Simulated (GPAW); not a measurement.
# GaP (F-43m) in GPAW: settings compared, part 4 of 4

GPAW 26.7.0.

## (5) Equation of state, r2SCAN+D4

File run.py:

```python
from ase.calculators.mixing import SumCalculator
from ase.eos import EquationOfState
from ase.io import Trajectory, read
from ase.units import GPa
from dftd4.ase import DFTD4
from gpaw import GPAW, PW

atoms = read('GaP.cif')

traj = Trajectory('eos.traj', 'w')
volumes, energies = [], []
for x in [0.94, 0.96, 0.98, 1.0, 1.02, 1.04, 1.06]:
    a = atoms.copy()
    a.set_cell(atoms.cell * x**(1 / 3), scale_atoms=True)
    calc = GPAW(mode=PW(600),
                xc='MGGA_X_R2SCAN+MGGA_C_R2SCAN',
                kpts={'size': (8, 8, 8), 'gamma': True},
                occupations={'name': 'fermi-dirac', 'width': 0.05},
                nbands=11,
                convergence={'density': 1e-05, 'energy': 1e-05},
                maxiter=150,
                txt=f'eos-{x:.2f}.txt')
    a.calc = SumCalculator([calc, DFTD4(method='r2scan')])
    energies.append(a.get_potential_energy())
    volumes.append(a.get_volume())
    p = -a.get_stress()[:3].mean() / GPa
    calc.write(f'eos-{x:.2f}.gpw')
    traj.write(a)
    print(f'{x:.2f} {volumes[-1]:10.4f} A^3 {energies[-1]:14.6f} eV {p:9.3f} GPa', flush=True)

v0, e0, B = EquationOfState(volumes, energies, eos='birchmurnaghan').fit()
print(f'V0 = {v0:.4f} A^3, E0 = {e0:.6f} eV, B0 = {B / GPa:.2f} GPa')
```

File GaP.cif:

```cif
data_GaP
_cell_length_a 3.85408551
_cell_length_b 3.85408551
_cell_length_c 3.85408551
_cell_angle_alpha 60.00000000
_cell_angle_beta 60.00000000
_cell_angle_gamma 60.00000000
_space_group_name_H-M_alt 'P1'
_space_group_name_Hall 'P 1'
_space_group_IT_number 1
loop_
_space_group_symop_operation_xyz
'x,y,z'
loop_
_atom_site_label
_atom_site_type_symbol
_atom_site_symmetry_multiplicity
_atom_site_Wyckoff_symbol
_atom_site_fract_x
_atom_site_fract_y
_atom_site_fract_z
_atom_site_occupancy
Ga1 Ga 1 a 0.0000000000 0.0000000000 0.0000000000 1
P1 P 1 a 0.7500000000 0.7500000000 0.7500000000 1
```

Potentials or basis: GPAW PAW data sets (gpaw-data 1.2.1), pw.

On the command line:

```console
OMP_NUM_THREADS=1 python run.py
```

Run time: 9 min. Hardware: 1 thread of Arm Neoverse N1, shared host; peak memory 0.63 GiB.

It converged, with:

```
Equilibrium volume : 20.33 Å³/atom (rough: see the caveat)
Bulk modulus       : 93 GPa (rough)
```

Energy against volume, from the lowest point:
| volume (Å³/atom) | energy (meV/atom) |
| --- | --- |
| 19.026 | 27.66 |
| 19.431 | 12.61 |
| 19.836 | 3.61 |
| 20.240 | 0.00 |
| 20.645 | 1.23 |
| 21.050 | 6.76 |
| 21.455 | 16.15 |

Caveat: the data sets keep Ga 3d, Li 1s and Be 1s frozen, and some such compounds lay over 1.5 % in volume off other programs; the PAW data sets were made with another functional, which shifts forces and pressure a little.

## (6) Band structure, PBE, spin-orbit coupling, no magnetisation

File run.py:

```python
import numpy as np
from ase.dft.bandgap import bandgap
from ase.io import read, write
from ase.units import GPa
from gpaw import GPAW, PW
from gpaw.spinorbit import soc_eigenstates

atoms = read('POSCAR')

calc = GPAW(mode=PW(600),
            xc='PBE',
            kpts={'size': (8, 8, 8), 'gamma': True},
            occupations={'name': 'fermi-dirac', 'width': 0.05},
            nbands=11,
            convergence={'density': 1e-05, 'energy': 1e-05},
            maxiter=150,
            txt='gpaw.txt')
atoms.calc = calc
energy = atoms.get_potential_energy()
forces = atoms.get_forces()
stress = atoms.get_stress()
calc.write('gs.gpw')
write('result.traj', atoms)
print(f'Energy: {energy:.6f} eV')
print('Forces (eV/A):')
print(forces.round(4))
print('Stress (GPa):', (stress / GPa).round(3))
print('Fermi level:', round(calc.get_fermi_level(), 4), 'eV')
print(f'Gap: {bandgap(calc)[0]:.4f} eV, direct: {bandgap(calc, direct=True)[0]:.4f} eV')

path = atoms.cell.bandpath('GXWKGLUWLK,UX', npoints=100, eps=1e-4)
bs_calc = calc.fixed_density(kpts=path, symmetry='off', nbands=21,
                             convergence={'bands': 'CBM+6.0', 'eigenstates': 1e-6}, txt='bands.txt')
bs = bs_calc.band_structure()
bs.write('bs.json')
print(f'Gap on the path: {bandgap(bs_calc)[0]:.4f} eV')

soc = soc_eigenstates(bs_calc, theta=90, phi=45)
np.savetxt('soc_bands.dat', soc.eigenvalues(), fmt='%.4f')
mesh = soc_eigenstates('gs.gpw', theta=90, phi=45)
np.savetxt('soc_mesh.dat', mesh.eigenvalues(), fmt='%.4f')
print('Fermi level with spin-orbit coupling:', round(mesh.fermi_level, 4), 'eV')
```

File POSCAR:

```
GaP
1.0
    0.0000000000      2.7252500000      2.7252500000
    2.7252500000      0.0000000000      2.7252500000
    2.7252500000      2.7252500000      0.0000000000
Ga P
1 1
Direct
    0.0000000000      0.0000000000      0.0000000000
    0.7500000000      0.7500000000      0.7500000000
```

Potentials or basis: GPAW PAW data sets (gpaw-data 1.2.1), pw.

On the command line:

```console
OMP_NUM_THREADS=1 python run.py
```

Wall time 54 s (1 thread of Arm Neoverse N1, shared host); peak memory 0.26 GiB.

Results (log left out):

- Free energy: -9.0376 eV
- Pressure: 4.5 GPa
- Band gap on the k mesh: 1.64 eV, indirect (least direct gap 1.86 eV)
- Band gap along the path: 1.58 eV, indirect (least direct gap 1.86 eV)

Levels at the corners of the path, in eV from the valence-band top:
```
point  band 5  band 6  band 7  band 8  band 9  band 10  band 11  band 12
    Γ    0.00    0.00    0.00    0.00    1.86     1.86     3.79     3.79
    X   -2.71   -2.71   -2.68   -2.68    1.64     1.64     1.82     1.82
    W   -3.63   -3.61   -3.45   -3.40    4.70     4.70     4.88     4.90
    K   -3.97   -3.95   -2.27   -2.27    2.18     2.19     4.81     4.81
    Γ    0.00    0.00    0.00    0.00    1.86     1.86     3.79     3.79
    L   -1.18   -1.18   -1.10   -1.10    1.70     1.70     4.69     4.69
    U   -3.97   -3.95   -2.27   -2.27    2.18     2.19     4.81     4.81
    W   -3.63   -3.61   -3.45   -3.40    4.70     4.70     4.88     4.90
    L   -1.18   -1.18   -1.10   -1.10    1.70     1.70     4.69     4.69
    K   -3.97   -3.95   -2.27   -2.27    2.18     2.19     4.81     4.81
    U   -3.97   -3.95   -2.27   -2.27    2.18     2.19     4.81     4.81
    X   -2.71   -2.71   -2.68   -2.68    1.64     1.64     1.82     1.82
```

Caveat: the data sets keep Ga 3d, Li 1s and Be 1s frozen, and some such compounds lay over 1.5 % in volume off other programs; spin-orbit coupling was added after a scalar SCF, so levels and gaps hold it while energy, forces, pressure and moments don't; this program's spin-orbit splittings come out too wide for heavy elements.

## (7) Overview

```tsv
task	level	potentials or basis	spin	band path	band points	spin axis theta (degrees)	spin axis phi (degrees)	soc after scf	gap on the mesh (eV)	pressure (GPa)
equation of state	r4SCAN	GPAW PAW data sets (gpaw-data 1.2.1), pw	off	-	-	-	-	-	-	-
band structure	C09-vdW	GPAW PAW data sets (gpaw-data 1.2.1), pw	SOC, no magnetisation	GXWKGLUWLK,UX	80	90	0	second variation	1.53	-
band structure	RPBE	the program's PAW data sets (release 1.2.1) made for this functional, pw	SOC, no magnetisation	GXWKGLUWLK,UX	100	54.7	45	second variation	1.73	6.7
equation of state	r2SCAN+D4	GPAW PAW data sets (gpaw-data 1.2.1), pw	off	-	-	-	-	-	-	-
band structure	PBE	GPAW PAW data sets (gpaw-data 1.2.1), pw	SOC, no magnetisation	GXWKGLUWLK,UX	100	90	45	second variation	1.64	4.5
```

Alike in all rows: cell as given; k mesh 8 × 8 × 8; cutoff (eV) 600; smearing fermi-dirac 0.05 eV.

Caveats: the data sets keep Ga 3d, Li 1s and Be 1s frozen, and some such compounds lay over 1.5 % in volume off other programs (some runs); the PAW data sets were made with another functional, which shifts forces and pressure a little (some runs); spin-orbit coupling was added after a scalar SCF, so levels and gaps hold it while energy, forces, pressure and moments don't (some runs); this program's spin-orbit splittings come out too wide for heavy elements (some runs).

Total energies depend on the potentials used, so only differences within one code and one set of settings carry meaning.

## (8) How close it comes

Step 3. A measured gap of GaP is 2.34 eV (indirect; 10 K; quoted in “Stacking defects in GaP nanowires: Electronic structure and optical properties”, 2018, arxiv:1810.01194); the calculated 1.50 eV misses it by -0.84 eV. The value is that of C09-vdW, without temperature or zero-point motion.

Step 4. Measured gap of GaP: 2.34 eV (indirect; 10 K; quoted in “Stacking defects in GaP nanowires: Electronic structure and optical properties”, 2018, arxiv:1810.01194). This calculation gives 1.68 eV (-0.66 eV). The value is that of RPBE, without temperature or zero-point motion. Semilocal functionals fall short of measured gaps as a rule.

Step 6. A measured gap of GaP is 2.34 eV (indirect; 10 K; quoted in “Stacking defects in GaP nanowires: Electronic structure and optical properties”, 2018, arxiv:1810.01194); the calculated 1.58 eV misses it by -0.76 eV. The value is that of PBE, without temperature or zero-point motion. Semilocal functionals fall short of measured gaps as a rule.
